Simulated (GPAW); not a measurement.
# CuPt (R-3m) in GPAW: reference runs

How does CuPt come out in PBE? The cell is run as given and disturbed.

All numbers are computed with GPAW 26.7.0; they aren't measurements. Logs are shortened: lines on timing, memory, paths and dates and some standing lists are left out, and cuts for length are marked. The log counts tension as positive stress, the text compression.

### Step 1. Starting point

It takes space group R-3m (No. 166, trigonal). The conventional cell has a = 2.725 Å, b = 2.725 Å, c = 12.733 Å, α = 90.00°, β = 90.00°, γ = 120.00°. Pt (site symmetry -3m) is surrounded by 6 Cu at 2.64 Å and 6 Pt at 2.72 Å. Around Cu (site symmetry -3m) lie 6 Pt at 2.64 Å and 6 Cu at 2.72 Å.

The cell comes from a database or a generator and needn't be the stable form of this composition.

### Step 2. Single point, PBE (atoms moved at random, drawn with an rms of 0.05 Å)

Contents of run.py:

```python
from ase import Atoms
from ase.dft.bandgap import bandgap
from ase.io import write
from ase.units import GPa
from gpaw import GPAW, PW

atoms = Atoms(['Pt', 'Cu'],
              cell=[[1.3622969706, 0.7865225227, 4.24445499],
                    [-1.3622969706, 0.7865225227, 4.24445499],
                    [0.0, -1.5730450454, 4.24445499]],
              scaled_positions=[[0.502865, 0.502798, 0.488862],
                                [-0.004642, -0.015021, 0.012097]],
              pbc=True)

calc = GPAW(mode=PW(600),
            xc='PBE',
            kpts={'size': (11, 11, 11), 'gamma': True},
            occupations={'name': 'fermi-dirac', 'width': 0.05},
            nbands=26,
            convergence={'density': 1e-05, 'energy': 1e-05},
            maxiter=150,
            txt='gpaw.txt')
atoms.calc = calc
energy = atoms.get_potential_energy()
forces = atoms.get_forces()
stress = atoms.get_stress()
calc.write('gs.gpw')
write('result.traj', atoms)
print(f'Energy: {energy:.6f} eV')
print('Forces (eV/A):')
print(forces.round(4))
print('Stress (GPa):', (stress / GPa).round(3))
print('Fermi level:', round(calc.get_fermi_level(), 4), 'eV')
print(f'Gap: {bandgap(calc)[0]:.4f} eV, direct: {bandgap(calc, direct=True)[0]:.4f} eV')
```

Potentials or basis: GPAW PAW data sets (gpaw-data 1.2.1), pw.

Started as:

```sh
$ OMP_NUM_THREADS=1 python run.py
```

gpaw.txt:

```text
__  _  _
 | _ |_)|_||  |
 |__||  | ||/\| - 26.7.0

Input parameters:
  mode=PW(ecut=600.0),
  convergence={'density': 1e-05, 'energy': 1e-05},
  kpts=MonkhorstPack(size=(11, 11, 11), gamma=True),
  maxiter=150,
  nbands=26,
  occupations=Occupations(name='fermi-dirac', width=0.05),
  xc=XC(name='PBE')

Diagonalizing LCAO Hamiltonian
Converting LCAO to pw mode

       Pt

       Cu

Atoms  # Å, Bohr magnetons
|   | symbol |        x |         y |         z |    initial magnetic moments |
|---|--------|----------|-----------|-----------|-----------------------------|
| 0 |     Pt | 0.000091 |  0.021975 |  6.343444 | ( 0.0000,  0.0000,  0.0000) |
| 1 |     Cu | 0.014139 | -0.034495 | -0.032114 | ( 0.0000,  0.0000,  0.0000) |

Unit cell  # Å
| periodic |         x |         y |        z |  lengths |    angles |
|----------|-----------|-----------|----------|----------|-----------|
|      yes |  1.362297 |  0.786523 | 4.244455 | 4.526574 | 35.029996 |
|      yes | -1.362297 |  0.786523 | 4.244455 | 4.526574 | 35.029996 |
|      yes |  0.000000 | -1.573045 | 4.244455 | 4.526574 | 35.029996 |

Number of symmetries: 1
Symmetry operations  # r_c * U_cc + t_c -> r_c
|   | kind |            matrix            |
|---|------|------------------------------|
| 0 |  E   |  1, 0, 0,  0, 1, 0,  0, 0, 1 |

BZ-sampling:
  Number of BZ points: 1331
  Number of IBZ points: 666

  Monkhorst-Pack size: [11, 11, 11]
  Monkhorst-Pack shift: [0, 0, 0]

K-points  # in reciprocal-cell coordinates
|     |                                coordinates |     weight |
|-----|--------------------------------------------|------------|
|   0 | (  0.00000000,   0.00000000,   0.00000000) | 0.00075131 |
|   1 | (  0.00000000,   0.00000000,   0.09090909) | 0.00150263 |
|   2 | (  0.00000000,   0.00000000,   0.18181818) | 0.00150263 |
|   3 | (  0.00000000,   0.00000000,   0.27272727) | 0.00150263 |
|   4 | (  0.00000000,   0.00000000,   0.36363636) | 0.00150263 |
|   5 | (  0.00000000,   0.00000000,   0.45454545) | 0.00150263 |
|   6 | (  0.00000000,   0.09090909,  -0.45454545) | 0.00150263 |
|   7 | (  0.00000000,   0.09090909,  -0.36363636) | 0.00150263 |
|   8 | (  0.00000000,   0.09090909,  -0.27272727) | 0.00150263 |
|   9 | (  0.00000000,   0.09090909,  -0.18181818) | 0.00150263 |
| ... |                                            |            |
| 665 | (  0.45454545,   0.45454545,   0.45454545) | 0.00150263 |

Plane wave coefficients: 941
Cutoff: 600.0 eV

Spin-components: 1 (collinear spins)
Bands:           26
Projectors:      12
Spin-degeneracy: 2
Datatype:        complex128

Parallelization:
  kpt:    1
  domain: 1
  band:   1

Density:
  Valence electrons: 27.0
  Components: 1
  Grid points: [27 27 27]
  Charge: 0.0  # |e|

Potential:
  Grid points: [27 27 27]

species:
  Pt:
    name:    Platinum
    Z:       78.0
    valence: 16
    core:    62
    charge:  0.0  # [|e|]
    compensation charges:
      type: gauss
      rc: 0.41  # [Å]
      lmax: 2
    cutoffs:
      filter: 2.26  # [Å]
      core: 2.26  # [Å]
    projectors
    | kind |    occ | energy [eV] | rcut [Å] |
    |------|--------|-------------|----------|
    |   6s |  1.000 |      -5.628 |    1.307 |
    |   5p |  6.000 |     -56.051 |    1.371 |
    |   6p |  0.000 |      -0.845 |    1.371 |
    |   5d |  9.000 |      -6.153 |    1.307 |
    |    s |        |      21.583 |    1.307 |
    |    d |        |      21.058 |    1.307 |

    Using partial waves for Pt as LCAO basis

  Cu:
    name:    Copper
    Z:       29.0
    valence: 11
    core:    18
    charge:  0.0  # [|e|]
    compensation charges:
      type: gauss
      rc: 0.33  # [Å]
      lmax: 2
    cutoffs:
      filter: 2.06  # [Å]
      core: 2.43  # [Å]
    projectors
    | kind |    occ | energy [eV] | rcut [Å] |
    |------|--------|-------------|----------|
    |   4s |  1.000 |      -4.609 |    1.164 |
    |   4p |  0.000 |      -0.698 |    1.164 |
    |   3d | 10.000 |      -5.039 |    1.058 |
    |    s |        |      22.603 |    1.164 |
    |    p |        |      26.513 |    1.164 |
    |    d |        |      22.172 |    1.058 |

    Using partial waves for Cu as LCAO basis

Reference energy: -545396.814609  # eV

eigensolver:
  PPCG
  Converge bands: occupied
  niter=2

density mixing:
  MSR1-Mixer
  Pratt-step length: 0.05
  Maximum mixing coefficient: 0.75
  Old densities: 10
  SVD Regularization: 0.005
  Good broyden scale: 1.0
  Trust region scale: 1.0
  Backstep threshold: 4.0
  History deletion threshold: 6.0
  Fourier metric: weight=20.0, sigma=0.015

occupation numbers:
  Fermi-Dirac:
    width: 0.0500  # eV

poisson solver:
  ecut: 4800.0  # eV

xc functional:
  name: PBE with 2 nearest neighbor stencil

convergence criteria:
- Maximum integral of absolute [dens]ity change: 1e-05 electrons / valence electron
- Maximum [total energy] change in last 3 cyles: 1e-05 eV / valence electron
- Maximum integral of absolute [eigenst]ate change: 4e-08 eV^2 / valence electron
maximum number of iterations: 150

SCF iterations
|iter     | |      energy | eigst |  dens |
|---------|-|-------------|-------|-------|
|iter:   1| |  -11.716233 | +0.05 |       |
|iter:   2| |  -11.224194 | -2.64 | -1.05 |
|iter:   3| |  -10.558333 | -2.27 | -1.14 |
|iter:   4| |  -10.434958 | -2.79 | -1.52 |
|iter:   5| |  -10.416589 | -3.62 | -2.02 |
|iter:   6| |  -10.413149 | -3.77 | -2.31 |
|iter:   7| |  -10.413150 | -4.50 | -2.76 |
|iter:   8| |  -10.413249c| -4.89 | -3.16 |
|iter:   9| |  -10.413247c| -6.47 | -3.92 |
|iter:  10| |  -10.413246c| -7.68c| -4.51 |
|iter:  11| |  -10.413246c| -7.49c| -4.85 |
|iter:  12| |  -10.413246c| -8.44c| -5.74c|

Converged in 12 steps
Energy contributions relative to reference atoms: (reference = -545396.814609)

Energy contributions:
  Kinetic:         -13.568360
  Coulomb:           9.489976
  Zero:             -0.485411
  External:          0.000000
  Xc:               -5.844957
  Entropy:          -0.008989
  Spinorbit:         0.000000
  ----------------------------
  Free energy:     -10.417740
  Extrapolated:    -10.413246

dipole moment: (0.082946, 6.701186, 8.884913)  # |e|*Ang

Fermi level: 9.856
Eigenvalues  # (at kpt = [0.000, 0.000, 0.000])
| band index |      eig [eV] | occ [0-2] |
|------------|---------------|-----------|
|          0 |       -42.550 |     2.000 |
|        ... |               |           |
|          6 |         6.352 |     2.000 |
|          7 |         7.170 |     2.000 |
|          8 |         7.173 |     2.000 |
|          9 |         7.365 |     2.000 |
|         10 |         8.206 |     2.000 |
|         11 |         8.210 |     2.000 |
|         12 |         9.606 |     1.987 |
|         13 |         9.611 |     1.985 |
|         14 |         9.917 |     0.456 |
|         15 |        15.920 |     0.000 |
|         16 |        25.785 |     0.000 |
|         17 |        28.781 |     0.000 |
|         18 |        28.795 |     0.000 |
|         19 |        28.952 |     0.000 |
|         20 |        33.255 |     0.000 |
|         21 |        33.263 |     0.000 |
|        ... |               |           |
|         25 |        35.281 |     0.000 |

No gap
No difference between direct/indirect transitions

Forces  # eV/Ang
|        x |        y |        z |
|----------|----------|----------|
|  0.03284 | -0.13299 | -0.09812 |  # Pt   0
| -0.03284 |  0.13299 |  0.09822 |  # Cu   1

Stress tensor  # eV/Ang^3
|         x |         y |         z |
|-----------|-----------|-----------|
| -0.036654 | -0.000077 | -0.000268 |
| -0.000077 | -0.036931 | -0.000928 |
| -0.000268 | -0.000928 | -0.042593 |

# Writing to gs.gpw (mode='')
```

It took 9.7 min on 1 thread of Intel Xeon Platinum 8488C (Sapphire Rapids), shared host; peak memory 0.54 GiB.

Results:

```
Free energy            : -10.4177 eV
Pressure               : 6.2 GPa
Largest force          : 0.169 eV/Å
Band gap on the k mesh : none (metal or under the smearing width)
```

Forces in eV/Å, atoms in the order of the input:
```
Pt   0.033 -0.133 -0.098
Cu  -0.033  0.133  0.098
```

Stress tensor (GPa, compression positive):
```
5.87 0.01 0.04
0.01 5.92 0.15
0.04 0.15 6.82
```

Caveat: with these Cu and Au data sets, volumes or pressures lay over 1.5 % or 2 GPa off other programs in two to four cells of ten; the program warned that so skewed a cell can give wrong results. The run has no spin-orbit coupling, so splittings on Pt are missing.

### Step 3. Equation of state, PBE

Contents of run.py:

```python
from ase import Atoms
from ase.eos import EquationOfState
from ase.io import Trajectory
from ase.units import GPa
from gpaw import GPAW, PW

atoms = Atoms(['Pt', 'Cu'],
              cell=[[1.3622969706, 0.7865225227, 4.24445499],
                    [-1.3622969706, 0.7865225227, 4.24445499],
                    [0.0, -1.5730450454, 4.24445499]],
              scaled_positions=[[0.5, 0.5, 0.5],
                                [0.0, 0.0, 0.0]],
              pbc=True)

traj = Trajectory('eos.traj', 'w')
volumes, energies = [], []
for x in [0.94, 0.96, 0.98, 1.0, 1.02, 1.04, 1.06]:
    a = atoms.copy()
    a.set_cell(atoms.cell * x**(1 / 3), scale_atoms=True)
    calc = GPAW(mode=PW(600),
                xc='PBE',
                kpts={'size': (11, 11, 11), 'gamma': True},
                occupations={'name': 'fermi-dirac', 'width': 0.05},
                nbands=26,
                convergence={'density': 1e-05, 'energy': 1e-05},
                maxiter=150,
                txt=f'eos-{x:.2f}.txt')
    a.calc = calc
    energies.append(a.get_potential_energy(force_consistent=True))
    volumes.append(a.get_volume())
    p = -a.get_stress()[:3].mean() / GPa
    calc.write(f'eos-{x:.2f}.gpw')
    traj.write(a)
    print(f'{x:.2f} {volumes[-1]:10.4f} A^3 {energies[-1]:14.6f} eV {p:9.3f} GPa', flush=True)

v0, e0, B = EquationOfState(volumes, energies, eos='birchmurnaghan').fit()
print(f'V0 = {v0:.4f} A^3, E0 = {e0:.6f} eV, B0 = {B / GPa:.2f} GPa')
```

Potentials or basis: GPAW PAW data sets (gpaw-data 1.2.1), pw.

Started as:

```sh
$ OMP_NUM_THREADS=1 python run.py
```

Standard output:

```text
__  _  _
 | _ |_)|_||  |
 |__||  | ||/\| - 26.7.0

Input parameters:
  mode=PW(ecut=600.0),
  convergence={'density': 1e-05, 'energy': 1e-05},
  kpts=MonkhorstPack(size=(11, 11, 11), gamma=True),
  maxiter=150,
  nbands=26,
  occupations=Occupations(name='fermi-dirac', width=0.05),
  xc=XC(name='PBE')

Diagonalizing LCAO Hamiltonian
Converting LCAO to pw mode

       Pt

       Cu

Atoms  # Å, Bohr magnetons
|   | symbol |        x |        y |        z |    initial magnetic moments |
|---|--------|----------|----------|----------|-----------------------------|
| 0 |     Pt | 0.000000 | 0.000000 | 6.236714 | ( 0.0000,  0.0000,  0.0000) |
| 1 |     Cu | 0.000000 | 0.000000 | 0.000000 | ( 0.0000,  0.0000,  0.0000) |

Unit cell  # Å
| periodic |         x |         y |        z |  lengths |    angles |
|----------|-----------|-----------|----------|----------|-----------|
|      yes |  1.334487 |  0.770467 | 4.157809 | 4.434169 | 35.029996 |
|      yes | -1.334487 |  0.770467 | 4.157809 | 4.434169 | 35.029996 |
|      yes |  0.000000 | -1.540933 | 4.157809 | 4.434169 | 35.029996 |

Number of symmetries: 12
Symmetry operations  # r_c * U_cc + t_c -> r_c
|    | kind |            matrix            |
|----|------|------------------------------|
|  0 |  E   |  1, 0, 0,  0, 1, 0,  0, 0, 1 |
|  1 |  σ   |  1, 0, 0,  0, 0, 1,  0, 1, 0 |
|  2 |  σ   |  0, 1, 0,  1, 0, 0,  0, 0, 1 |
|  3 |  C3  |  0, 1, 0,  0, 0, 1,  1, 0, 0 |
|  4 |  C3  |  0, 0, 1,  1, 0, 0,  0, 1, 0 |
|  5 |  σ   |  0, 0, 1,  0, 1, 0,  1, 0, 0 |
[... 128 lines left out ...]
  ecut: 4800.0  # eV

xc functional:
  name: PBE with 2 nearest neighbor stencil

convergence criteria:
- Maximum integral of absolute [dens]ity change: 1e-05 electrons / valence electron
- Maximum [total energy] change in last 3 cyles: 1e-05 eV / valence electron
- Maximum integral of absolute [eigenst]ate change: 4e-08 eV^2 / valence electron
maximum number of iterations: 150

SCF iterations
|iter     | |      energy | eigst |  dens |
|---------|-|-------------|-------|-------|
|iter:   1| |  -11.596379 | +0.07 |       |
|iter:   2| |  -11.122203 | -2.66 | -1.06 |
|iter:   3| |  -10.420441 | -2.27 | -1.14 |
|iter:   4| |  -10.297916 | -2.84 | -1.55 |
|iter:   5| |  -10.279825 | -3.58 | -2.05 |
|iter:   6| |  -10.275593 | -3.75 | -2.31 |
|iter:   7| |  -10.275622 | -4.31 | -2.78 |
|iter:   8| |  -10.275679c| -5.24 | -3.30 |
|iter:   9| |  -10.275679c| -6.47 | -4.01 |
|iter:  10| |  -10.275679c| -8.05c| -4.59 |
|iter:  11| |  -10.275679c| -7.49c| -4.88 |
|iter:  12| |  -10.275679c| -8.59c| -6.05c|

Converged in 12 steps
Energy contributions relative to reference atoms: (reference = -545396.814609)

Energy contributions:
  Kinetic:          -3.361635
  Coulomb:           0.949309
  Zero:             -0.496620
  External:          0.000000
  Xc:               -7.362218
  Entropy:          -0.009029
  Spinorbit:         0.000000
  ----------------------------
  Free energy:     -10.280193
  Extrapolated:    -10.275679

dipole moment: (0.000000, -0.000000, -27.038639)  # |e|*Ang

Fermi level: 10.907
Eigenvalues  # (at kpt = [0.000, 0.000, 0.000])
| band index |      eig [eV] | occ [0-2] |
|------------|---------------|-----------|
|          0 |       -41.708 |     2.000 |
|        ... |               |           |
|          7 |         7.965 |     2.000 |
|          8 |         7.965 |     2.000 |
|          9 |         8.181 |     2.000 |
|         10 |         9.115 |     2.000 |
|         11 |         9.115 |     2.000 |
|         12 |        10.668 |     1.983 |
[... 8 lines left out ...]
|         21 |        34.991 |     0.000 |
|         22 |        36.056 |     0.000 |
|        ... |               |           |
|         25 |        37.190 |     0.000 |

No gap
No difference between direct/indirect transitions

Stress tensor  # eV/Ang^3
|         x |         y |         z |
|-----------|-----------|-----------|
| -0.139811 |  0.000000 |  0.000000 |
| -0.000000 | -0.139811 | -0.000000 |
|  0.000000 | -0.000000 | -0.139665 |

# Writing to eos-0.94.gpw (mode='')
```

It took 26 min on 1 thread of Intel Xeon Platinum 8259CL at 2.50GHz (Skylake/Cascade Lake), shared host; peak memory 0.33 GiB.

Results:

```
Equilibrium volume                        : 14.06 Å³/atom
Bulk modulus at fixed shape and positions : 193 GPa
Pressure derivative of the bulk modulus   : 5.2
```

Energy against volume, from the lowest point:
```tsv
volume (Å³/atom)	energy (meV/atom)
12.825	78.09
13.098	45.03
13.371	21.74
13.644	7.11
13.916	0.16
14.189	0.00
14.462	5.87
```

Caveat: with these Cu and Au data sets, volumes or pressures lay over 1.5 % or 2 GPa off other programs in two to four cells of ten; the cell was scaled at fixed shape and fractional positions, which overstates the stiffness of a crystal with free parameters, most of all of layers and chains; the program warned that so skewed a cell can give wrong results. The run has no spin-orbit coupling, so splittings on Pt are missing.
